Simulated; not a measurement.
Runs of the program on EuZn2P2. Symmetry: P-3m1, No. 164, trigonal system. The conventional cell has a = 4.064 Å, b = 4.064 Å, c = 6.911 Å, α = 90.00°, β = 90.00°, γ = 120.00°. Around Eu (site symmetry -3m) lie 6 P at 3.00 Å. Zn (site symmetry 3m) has 4 P at 2.44 to 2.51 Å as nearest neighbours. P (site symmetry 3m) is surrounded by 4 Zn at 2.44 to 2.51 Å. The cell is a database's computed one.

```csv
task,level,cell,points for each segment of the path,gap on the mesh (eV),pressure (GPa),moment (μB),relaxed volume (Å³/atom)
relaxation of cell and atoms,PBEsol+D4,relaxed,-,-,0.0,6.99,18.40
relaxation of cell and atoms,BLYP+D4,relaxed,-,none,0.0,6.98,(b)
relaxation of cell and atoms,PBEsol+D3(BJ),relaxed,-,none,0.0,6.98,(a)
band structure,revPBE,as given,14,none,2.3,7.00,-
relaxation of cell and atoms,revPBE+D3(BJ),relaxed,-,-,0.0,7.00,18.54
```

Alike in all rows: potentials or basis built-in PAW; spin collinear, ferromagnetic start; k mesh 8 × 8 × 4; cutoff (eV) 420; smearing fermi-dirac 0.05 eV.

Task: Fill in the values left out.

Result: (a) 18.02; (b) 19.64.

Caveats: spin-orbit coupling is left out, which moves the levels of the heavy elements; a cell with one magnetic atom can't hold antiferromagnetic order, which such compounds often take; without U or exact exchange the f levels are misplaced, which can close gaps and shift moments and volumes; the PAW data sets come from PBE, with cores solved anew for the run's functional, which leaves a small shift of forces and pressure; the plane-wave basis is chosen anew once the cell has moved, so the energies of steps on either side of that aren't comparable (some runs); pairwise dispersion overbinds metals, which lowers pressure and volume (some runs).

A k mesh can miss the band edges, and the runs leave out spin-orbit coupling on Eu.

A gap of «none» marks a metal or a gap under the smearing width.

Runs at the PBE level aren't shown here.

Wall-clock times with 5 atoms in the input: revPBE band structure, 61 s; PBEsol+D4 cell relaxation, 1.8 min; BLYP+D4 cell relaxation, 1.9 min; revPBE+D3(BJ) cell relaxation, 2.1 min; PBEsol+D3(BJ) cell relaxation, 2.4 min. They ran on 2 threads of Intel Xeon at 2.5 GHz (Skylake/Cascade Lake). Launch command: `dft run input.yaml --threads 2 --pin off --max-ram 5632MiB --backend cpu --events-out ev --progress --plain --runs-dir out`. The times give a sense of scale, and aren't a controlled comparison. The hosts were shared with other jobs. The program was a development build.
